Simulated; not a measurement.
# GeSe (Cm): convergence with smearing width

Aim: find how far smearing width must go before the results for GeSe settle, at PBE. This setting moves, with any that are tied to it; all else stays.

Program: an electronic-structure code. These are calculated values, not measurements. Logs are shortened: lines on timing, memory, paths and dates and some standing lists are left out, and cuts for length are marked.

### 1 The cell of the first run

The typed cell holds 2 atoms: a = 3.972 Å, b = 3.972 Å, c = 3.972 Å, α = 60.00°, β = 60.00°, γ = 60.00°.

The cell comes from a database or a generator and needn't be the stable form of this composition.

The cell isn't the ideal one: atoms moved at random, drawn with an rms of 0.05 Å.

### 2 With smearing width 0.3 eV

The input, input.yaml:

```yaml
crystal:
  lattice:
    - [0.0, 2.8084536552, 2.8084536552]
    - [2.8084536552, 0.0, 2.8084536552]
    - [2.8084536552, 2.8084536552, 0.0]
  atoms:
    - { symbol: Se, position: [0.509774, 0.481191, 0.504158] }
    - { symbol: Ge, position: [-0.020541, 0.011487, -0.003574] }
hamiltonian:
  xc: pbe
  pseudopotentials: { kind: paw }
kpoints:
  mp_grid: { grid: [6, 6, 6] }
scf:
  occupations: { method: methfessel_paxton, width: 0.3 }
output:
  forces: true
  stress: true
  eigenvalues: true
```

Potentials or basis: built-in PAW.

Run with:

```
$ dft run input.yaml --threads 2 --pin off --max-ram 5632MiB --backend cpu --events-out ev --progress --plain --runs-dir out
```

Log:

```text
Warning: the atoms were moved onto the symmetric positions of the space group found under crystal.symmetry.tolerance 1.0e-5 (fractional; no operation is sought that the atoms, as they stand in a round, miss by more than twice it, and no atom is moved by as much as it), and the run uses the moved positions. Before a round's move an operation carried an atom to 5.34e-5 Å from where it should land, the largest such distance. Atom 0 (counting from 0) moved farthest, by 2.67e-5 Å; the longest move in fractions of the cell, of whichever atom, is 0.82 of the tolerance, in 1 round. To run the atoms as typed, lower crystal.symmetry.tolerance until the operations that they miss are no longer found, or set crystal.symmetry.detect: false (a key that needs symmetry detection or time reversal refuses this as the deck is read). The positions used, in the order of the run's atom list: position: [0.50976925, 0.48118625, 0.50416275]; position: [-0.020536250000000002, 0.011491749999999992, -0.00357874999999997];
Warning: RAYON_NUM_THREADS=2 ignored (pool sized by the plan → 2); use --threads N
Engine: dft, aarch64-unknown-linux-gnu
Pseudopotentials: kind: paw
Pseudopotential: Se, paw, valence charge 16, recommended cutoff 420 eV (normal), Se.paw
Pseudopotential: Ge, paw, valence charge 14, recommended cutoff 420 eV (normal), Ge.paw
Functional definition: PBE
  parameter kappa = 0.804
  parameter beta = 0.06672455060314922
  exchange = pbe_x(kappa = kappa, mu = beta*pi^2/3)
  correlation = pbe_c(beta = beta)
Crystal: 2 atoms, lattice volume = 44.303 Å³
Basis set: ecut = 420 eV, 893 PW (Γ), exchange–correlation on 54×54×54 points (8 copies of the dense FFT grid, shifted against one another)
Bands: 19, of which v1, the nominal top of the filled ones, is band 15 counted from 1 (14 counted from 0)
Symmetry: 2 space group operations
Space group: Cm (ITA 8), of the structure as read, at distance tolerance 3.5e-5 Å
k-points: 68 of 216 (time reversal used)
Non-local potential: Se, projectors of the file, l = 0: 2, l = 1: 2, l = 2: 3, l = 3: 1
Non-local potential: Ge, projectors of the file, l = 0: 2, l = 1: 2, l = 2: 3, l = 3: 1
PAW form: soft (Blöchl's): semilocal exchange-correlation on the pseudo side does not see the compensation charge
PAW one-centre angular grid: Se, 590 points (default); XC on 64 Gauss nodes
PAW one-centre angular grid: Ge, 590 points (default); XC on 64 Gauss nodes
Initial density: superposition of atomic densities (neutral atoms: chi_scale 0, normalization atom), corrected by the library's trained network
Initial wavefunctions: pseudopotential atomic-orbital guess
Functional: x = pbe(κ = 0.804, μ = 0.2195149727645171), c = pbe(β = 0.06672455060314922)
SCF iter   1: F=—  HF=-9764.501564 eV  |F-HF|=—  |Δ(HF+E_count)|=         —  Δρ=1.57e-3  dr2=1.46e-3  ethr=1.77e-3  ⟨swp⟩=5.1  Hψ=5332  notcnv=0
preconditioner: auto → Kerker (q_TF=auto, 2.557 Å⁻¹)  [metal: Δε(μ)=0.171 eV  Ē_g=10.170 eV  σ=0.300 eV  W_gap=0.46  n_scr=14 (ndim 8)  ℏωp=17.6 eV  f_vac=0.009  D(μ)=0.09/eV (n_scr^D=0)]
SCF iter   2: F=—  HF=-9764.501251 eV  |F-HF|=—  |Δ(HF+E_count)|=   3.13e-4  S|Δr|=    0.00e0  Δρ=6.98e-4  dr2=2.84e-4  ethr=4.88e-6  ⟨swp⟩=2.0  Hψ=2853  notcnv=0
SCF iter   3: F=—  HF=-9764.501252 eV  |F-HF|=—  |Δ(HF+E_count)|=   7.84e-7  S|Δr|=    0.00e0  Δρ=2.99e-4  dr2=5.17e-5  ethr=9.46e-7  ⟨swp⟩=2.0  Hψ=2282  notcnv=0
SCF iter   4: F=—  HF=-9764.501249 eV  |F-HF|=—  |Δ(HF+E_count)|=   2.48e-6  S|Δr|=    0.00e0  Δρ=1.16e-4  dr2=6.13e-6  ethr=1.72e-7  ⟨swp⟩=2.0  Hψ=1962  notcnv=0
SCF iter   5: F=—  HF=-9764.501250 eV  |F-HF|=—  |Δ(HF+E_count)|=   9.27e-7  S|Δr|=    0.00e0  Δρ=4.69e-5  dr2=8.20e-7  ethr=2.04e-8  ⟨swp⟩=3.0  Hψ=2371  notcnv=0
SCF iter   6: F=—  HF=-9764.501251 eV  |F-HF|=—  |Δ(HF+E_count)|=   2.98e-7  S|Δr|=    0.00e0  Δρ=1.45e-5  dr2=1.12e-7  ethr=2.73e-9  ⟨swp⟩=2.0  Hψ=1942  notcnv=0
SCF iter   7: F=-9764.501251 eV  HF=-9764.501251 eV  |F-HF|=2.38e-9  |Δ(HF+E_count)|=   4.01e-8  S|Δr|=    0.00e0  Δρ=3.85e-6  dr2=5.36e-9  ethr=3.33e-10  ⟨swp⟩=4.1  Hψ=4676  notcnv=0
SCF 1 converged in 7 iterations: F = -9764.501251 eV  dr2 = 5.36e-9
SCF converged after 7 iterations
Stability not checked: this state was not tested for a lower state beside it, because cold or Methfessel-Paxton smearing, or corrected tetrahedra, fill the levels in a way that the test cannot read (fill_not_monotonic; see scf.lower_state_search)
Free energy (F): -9764.501251 eV
Harris-Foulkes:  -9764.501251 eV  (|F-HF|=2.38e-9)
Internal energy: -9764.501731 eV  (E = F + TS)
E sigma→0 (E₀):  -9764.501371 eV
Entropy (-TS):   0.000480 eV (0.240 meV/atom)
Fermi energy:    9.773595 eV
Step filling:    the computed levels leave a gap of 0.1726 eV = 0.6 smearing widths at the electron count; against every level under it full and every level over it empty, smearing changes F+E_penalty+E_count by +0.109 meV and its σ→0 estimate by -0.011 meV
--- Per-component energies (eV) ---
  E_band       = -504.349349
  E_kinetic    = 227.497843
  E_local      = -4546.188959  (includes V_loc(G=0)·N_el)
  E_nonlocal   = -181.978034
  E_hartree    = 2121.244961
  E_xc         = -179.668844
  E_vxc        = -162.403979  (∫ρ·V_xc dr)
  E_paw        = -3925.606794  (= ΣΔE_a)
  E_vpaw       = -83.767006  (= ΣTr[D̂ρ^β])
  E_aug_tail   = -0.000228  (compensation charges beyond the density's cutoff)
  E_ewald      = -3279.801676
  E_smearing   = 0.000480  (= −TS)
  E_closure    = 0.000000  (closes the sum)
  Σ components = -9764.501251   (vs F -9764.501251, Δ=0.00e0)
--- Forces (eV/Å), atoms counted from 1 ---
  atom   1  Se    -0.05997941     0.10357457     0.00000000
  atom   2  Ge     0.05998465    -0.10358740     0.00000000
  max |Σ_I F_I| component: 1.28e-5 eV/Å
--- Stress (GPa, compression-positive) ---
        1.637246      -0.216971       0.000000
       -0.216971       1.851566       0.000000
        0.000000       0.000000       1.532561
  P = ⅓ Tr σ = 1.6738 GPa (16.738 kbar)
--- Band table (eV; the first three rows and the last of 68) ---
  k-point 0: bands = ["-38.4105", "-38.4092", "-38.4082", "-38.4062", "-38.4051", "-15.4569", "-15.4546", "-15.4546", "-15.4526", "-15.4518", "-5.2630", "4.2090", "7.2994", "7.3671", "7.3720", "13.6079", "13.6214", "13.7948", "15.6735"]
  k-point 1: bands = ["-38.4104", "-38.4092", "-38.4081", "-38.4062", "-38.4050", "-15.4573", "-15.4554", "-15.4539", "-15.4517", "-15.4512", "-4.9924", "3.0025", "7.3461", "7.3736", "8.0913", "12.4509", "12.5262", "12.6763", "15.7441"]
  k-point 2: bands = ["-38.4104", "-38.4091", "-38.4081", "-38.4062", "-38.4049", "-15.4586", "-15.4571", "-15.4530", "-15.4495", "-15.4491", "-4.2948", "1.1142", "7.4295", "7.4615", "8.9635", "10.9492", "11.0212", "11.0773", "17.0229"]
  k-point 67: bands = ["-38.4104", "-38.4092", "-38.4078", "-38.4063", "-38.4046", "-15.4672", "-15.4545", "-15.4518", "-15.4476", "-15.4456", "-3.4832", "2.3434", "3.2846", "5.4706", "5.5518", "12.3519", "15.3511", "15.4757", "16.6165"]
```

It took 4.2 s on 2 threads of Arm Neoverse N1, shared host; peak memory 0.36 GiB.

What came out:

```yaml
Free_energy: -9764.5013 eV
Pressure: 1.7 GPa
Largest_force: 0.120 eV/Å
Band_gap_on_the_k_mesh: 0.17 eV, direct
```

### 3 With smearing width 0.2 eV

Edit input.yaml of step 2 so:

```diff
@@ -14,3 +14,3 @@
 scf:
-  occupations: { method: methfessel_paxton, width: 0.3 }
+  occupations: { method: methfessel_paxton, width: 0.2 }
 output:
```

Potentials or basis: built-in PAW.

Run with:

```
$ dft run input.yaml --threads 2 --pin off --max-ram 5632MiB --backend cpu --events-out ev --progress --plain --runs-dir out
```

Run time: 4.4 s. Hardware: 2 threads of Arm Neoverse N1, shared host; peak memory 0.36 GiB.

What came out:

| Quantity | Value |
| --- | --- |
| Free energy | -9764.5013 eV |
| Pressure | 1.7 GPa |
| Largest force | 0.122 eV/Å |
| Band gap on the k mesh | 0.17 eV, direct |

### 4 With smearing width 0.15 eV

Edit input.yaml of step 3 so:

```diff
@@ -14,3 +14,3 @@
 scf:
-  occupations: { method: methfessel_paxton, width: 0.2 }
+  occupations: { method: methfessel_paxton, width: 0.15 }
 output:
```

Run with:

```
$ dft run input.yaml --threads 2 --pin off --max-ram 5632MiB --backend cpu --events-out ev --progress --plain --runs-dir out
```

Wall time 3.8 s (2 threads of Arm Neoverse N1, shared host); peak memory 0.36 GiB.

Results:

```
Free energy            : -9764.5012 eV
Pressure               : 1.6 GPa
Largest force          : 0.122 eV/Å
Band gap on the k mesh : 0.17 eV, direct
```

### 5 With smearing width 0.1 eV

Edit input.yaml of step 4 so:

```diff
@@ -14,3 +14,3 @@
 scf:
-  occupations: { method: methfessel_paxton, width: 0.15 }
+  occupations: { method: methfessel_paxton, width: 0.1 }
 output:
```

Run with:

```
$ dft run input.yaml --threads 2 --pin off --max-ram 5632MiB --backend cpu --events-out ev --progress --plain --runs-dir out
```

Run time: 3.8 s. Hardware: 2 threads of Arm Neoverse N1, shared host; peak memory 0.36 GiB.

Results:

```yaml
Free_energy: -9764.5012 eV
Pressure: 1.6 GPa
Largest_force: 0.123 eV/Å
Band_gap_on_the_k_mesh: 0.17 eV, direct
```

### 6 With smearing width 0.05 eV

Edit input.yaml of step 5 so:

```diff
@@ -14,3 +14,3 @@
 scf:
-  occupations: { method: methfessel_paxton, width: 0.1 }
+  occupations: { method: methfessel_paxton, width: 0.05 }
 output:
```

Potentials or basis: built-in PAW.

Run with:

```
$ dft run input.yaml --threads 2 --pin off --max-ram 5632MiB --backend cpu --events-out ev --progress --plain --runs-dir out
```

Wall time 3.8 s (2 threads of Arm Neoverse N1, shared host); peak memory 0.36 GiB.

Results (log left out):

- Free energy: -9764.5013 eV
- Pressure: 1.6 GPa
- Largest force: 0.124 eV/Å
- Band gap on the k mesh: 0.17 eV, direct

### 7 With smearing width 0.025 eV

Edit input.yaml of step 6 so:

```diff
@@ -14,3 +14,3 @@
 scf:
-  occupations: { method: methfessel_paxton, width: 0.05 }
+  occupations: { method: methfessel_paxton, width: 0.025 }
 output:
```

Run with:

```
$ dft run input.yaml --threads 2 --pin off --max-ram 5632MiB --backend cpu --events-out ev --progress --plain --runs-dir out
```

Run time: 3.8 s. Hardware: 2 threads of Arm Neoverse N1, shared host; peak memory 0.36 GiB.

It converged, with:

- Free energy: -9764.5014 eV
- Pressure: 1.6 GPa
- Largest force: 0.123 eV/Å
- Band gap on the k mesh: 0.17 eV, direct

### 8 With smearing width 0.01 eV

Edit input.yaml of step 7 so:

```diff
@@ -14,3 +14,3 @@
 scf:
-  occupations: { method: methfessel_paxton, width: 0.025 }
+  occupations: { method: methfessel_paxton, width: 0.01 }
 output:
```

Run with:

```
$ dft run input.yaml --threads 2 --pin off --max-ram 5632MiB --backend cpu --events-out ev --progress --plain --runs-dir out
```

It took 4.1 s on 2 threads of Arm Neoverse N1, shared host; peak memory 0.36 GiB.

It converged, with:

| Item | Value |
| --- | --- |
| Free energy | -9764.5014 eV |
| Pressure | 1.6 GPa |
| Largest force | 0.123 eV/Å |
| Band gap on the k mesh | 0.17 eV, direct |

### 9 With smearing width 0.005 eV

Edit input.yaml of step 8 so:

```diff
@@ -14,3 +14,3 @@
 scf:
-  occupations: { method: methfessel_paxton, width: 0.01 }
+  occupations: { method: methfessel_paxton, width: 0.005 }
 output:
```

Potentials or basis: built-in PAW.

Run with:

```
$ dft run input.yaml --threads 2 --pin off --max-ram 5632MiB --backend cpu --events-out ev --progress --plain --runs-dir out
```

Wall time 4.1 s (2 threads of Arm Neoverse N1, shared host); peak memory 0.36 GiB.

The run converged. Its results:

- Free energy: -9764.5014 eV
- Pressure: 1.6 GPa
- Largest force: 0.123 eV/Å
- Band gap on the k mesh: 0.17 eV, direct

### 10 Summary

```tsv
smearing width	energy less the tightest run, at zero smearing (meV/atom)	pressure (GPa)	largest force (eV/Å)	SCF cycles	CPU time (s)	peak memory (GiB)
0.3 eV	-0.01	1.67	0.120	7	8.1	0.36
0.2 eV	0.06	1.65	0.122	5	7.9	0.36
0.15 eV	0.06	1.64	0.122	5	7.3	0.36
0.1 eV	0.04	1.63	0.123	5	7.4	0.36
0.05 eV	0.00	1.63	0.124	5	7.4	0.36
0.025 eV	0.00	1.63	0.123	5	7.4	0.36
0.01 eV	0.00	1.63	0.123	5	7.9	0.36
0.005 eV	0.00	1.63	0.123	5	8	0.36
```

Against the tightest run, the energy stays within 1 meV/atom from 0.3 eV on; the pressure stays within 0.1 GPa from 0.3 eV on; the largest force stays within 0.005 eV/Å from 0.3 eV on. The tightest run that finished is the yardstick and may itself not be fully converged.
